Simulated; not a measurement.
**Al3Pd: the effect of functional**

The system is Al3Pd.

```xyz
4
Lattice="3.8936 0.0000 0.0000 0.0000 3.8936 0.0000 0.0000 0.0000 3.8936" Properties=species:S:1:pos:R:3 pbc="T T T"
Pd    0.0000    0.0000    0.0000
Al    1.9468    1.9468    0.0000
Al    1.9468    0.0000    1.9468
Al    0.0000    1.9468    1.9468
```

The cell comes from a database or a generator and needn't be the stable form of this composition.

The cell isn't the ideal one: volume scaled by 0.96.

Alike in all runs:

| Property | Result |
| --- | --- |
| Program | unnamed code |
| Task | single point |
| Potentials or basis | built-in PAW |
| k mesh | 7 × 7 × 7 |
| Occupations | fermi-dirac, width 0.05 eV |
| Spin | no spin polarisation |

Question: One run gave: pressure -0.3 GPa. Which functional did it use?
A. r2SCAN
B. LDA
C. PBE

Answer: B.

```csv
functional,cutoff,pressure (GPa)
LDA,420 eV (not typed: the program's choice for these potentials),-0.3
r2SCAN,500 eV (not typed: the program's choice for these potentials),3.3
PBE,420 eV (not typed: the program's choice for these potentials),6.5
```

Caveats: the PAW data sets come from PBE, with cores solved anew for the run's functional, which leaves a small shift of forces and pressure (some runs).

Wall times with 4 atoms in the input: PBE single point, 0.95 s; LDA single point, 1.2 s; r2SCAN single point, 2.8 s. They ran on 2 threads of Arm Neoverse V1. This isn't a like-for-like benchmark. The hosts were shared, so the times are rough. The program was a development build.
